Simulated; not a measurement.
# Ge on a Zr site in ZrO$_{2}$

All numbers below come from DFT PBE, scalar-relativistic, plane waves, PAW. Run with 420 eV cutoff, 2×2×2 k-mesh, Gaussian smearing of 0.01 eV, collinear spin in charge +1, -1 alone.

Host crystal, relaxed:

```
Zr O
1.0
     0.00000    2.55791    2.55791
     2.55791    0.00000    2.55791
     2.55791    2.55791    0.00000
Zr O
1 2
Direct
  0.00000 0.00000 0.00000
  0.25000 0.25000 0.25000
  0.75000 0.75000 0.75000
```

Supercell of 24 atoms, rows in host cell vectors: 0 0 -2; 0 -2 0; -2 0 0. Atoms relax at the host's cell from a start displaced at random by 0.05 Å near the defect, so other minima may exist. The cell is small, so energies carry finite-size errors of tenths of an eV. The host's Kohn–Sham gap is 3.32 eV. Atoms are taken from and returned to the elements' standard states. Charged cells are corrected for image charges with the computed static dielectric tensor (mean 48.3) and aligned with the host's potential at far atoms (alignment terms reach 0.63 eV; the program doubts the alignment in some charges, where it is up to 0.63 eV). No band-filling term is added, and the Fermi level counts from the host's valence band top.

Defect: Ge on a Zr site set at (0.000, 0.000, 0.000) of the host cell. Before relaxation its nearest neighbours are 8 O at 2.21 Å.

```json
{"charge": "+1", "E_f at the valence band top (eV)": "5.10", "over the neutral state (eV)": "0.46", "moment (μB)": "1.00", "largest move (Å)": "0.40", "atoms near the site": "4 O at 1.82 Å, 2 O at 2.59 Å, 2 O at 2.60 Å"}
{"charge": "0", "E_f at the valence band top (eV)": "4.64", "over the neutral state (eV)": "0.00", "moment (μB)": "0.00", "largest move (Å)": "0.40", "atoms near the site": "4 O at 1.82 Å, 4 O at 2.61 Å"}
{"charge": "-1", "E_f at the valence band top (eV)": "8.26", "over the neutral state (eV)": "3.63", "moment (μB)": "0.75", "largest move (Å)": "0.41", "atoms near the site": "4 O at 1.81 Å, 4 O at 2.62 Å"}
```

Among the charges computed the stable one is 0 at the valence band top and stays so across the gap. In charge +1, -1 the extra carrier would gain by moving to a band edge of the host, so it isn't bound in the gap. In charge +1, -1 the cell has partly filled bands: a level of the defect may be part filled, the carrier may sit in the host's bands, or levels may cross between the k points, so transitions that involve it are doubtful. Without the alignment that the program doubts, the level (0/-1) would lie at 3.18 eV, inside the gap, so these runs don't decide whether the defect changes charge there. Fractional moments come from partly filled bands of the small cell.

Cost: 7 of the runs behind this (inputs of 2 to 24 atoms) took 0.93 to 39 s of wall time each (median 13 s), on 1 to 4 threads of AMD EPYC 9R45 (Zen 5) or Intel Xeon 6975P-C (Granite Rapids), where recorded. Among them: PBE single point, 0.93 s on 4 threads; PBE relaxation (3 runs), 13 to 32 s each on 4 threads. The times give a sense of scale, and aren't a controlled comparison. Some machines were shared, so the times are rough. The program was a development build.
